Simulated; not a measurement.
**WN2 (P-6m2), random displacements**

Theory: DFT PBEsol, scalar-relativistic, plane waves, PAW. Cutoff 420 eV, Γ-centred 6×6×6 k-points, Gaussian smearing of 0.05 eV. Spin–orbit coupling is left out, which matters for the heavy elements here. No spin polarisation. Energies are free energies at this smearing, counted from the undisturbed cell; pressure is positive in compression.

The undisturbed cell (as given, not relaxed at this level, and it needn't be the usual structure):

```
W N
1.0
    -1.45821   -2.52569    3.90111
     2.91641    0.00000    3.90111
    -1.45821    2.52569    3.90111
W N
3 6
Cartesian
  0.0000 -1.6838 5.8517
  1.4582 0.8419 5.8517
  -1.4582 0.8419 5.8517
  0.0000 0.0000 10.9943
  0.0000 0.0000 3.1921
  0.0000 0.0000 7.0932
  0.0000 0.0000 8.5112
  0.0000 0.0000 0.7090
  0.0000 0.0000 4.6101
```

The atoms are displaced (Å, in the unstrained cell):

| atom | ux | uy | uz |
| --- | --- | --- | --- |
| W1 | 0.264 | 0.103 | -0.012 |
| W2 | 0.052 | 0.070 | 0.060 |
| W3 | -0.066 | -0.245 | -0.235 |
| N4 | 0.117 | 0.245 | 0.277 |
| N5 | -0.064 | -0.011 | 0.160 |
| N6 | 0.195 | -0.195 | 0.042 |
| N7 | -0.082 | 0.081 | 0.071 |
| N8 | -0.336 | -0.335 | -0.107 |
| N9 | -0.080 | 0.287 | -0.256 |

Strain (Voigt, engineering shear): (-0.0057, -0.0023, 0.0038, 0.0164, -0.0110, -0.0018).

What are the energy change, the stress and the forces?

ΔE = 1224.8 meV/atom; stress (xx, yy, zz, yz, xz, xy; compression positive) (26.62, 21.57, 72.09, 12.88, -5.01, 3.01) GPa; gap on the mesh 0.05 eV.
```csv
atom,Fx (eV/Å),Fy,Fz
W1,-6.78,-1.94,4.29
W2,-1.50,-2.59,-1.03
W3,6.52,4.02,8.97
N4,0.53,-1.63,-5.03
N5,2.56,-3.88,-25.00
N6,-1.82,4.16,-0.54
N7,-0.14,-4.93,-7.41
N8,0.37,2.73,2.98
N9,0.25,4.06,22.78
```

Cost: 1 run of about 0.56 core-minutes, on Arm Neoverse V2 (shared hosts).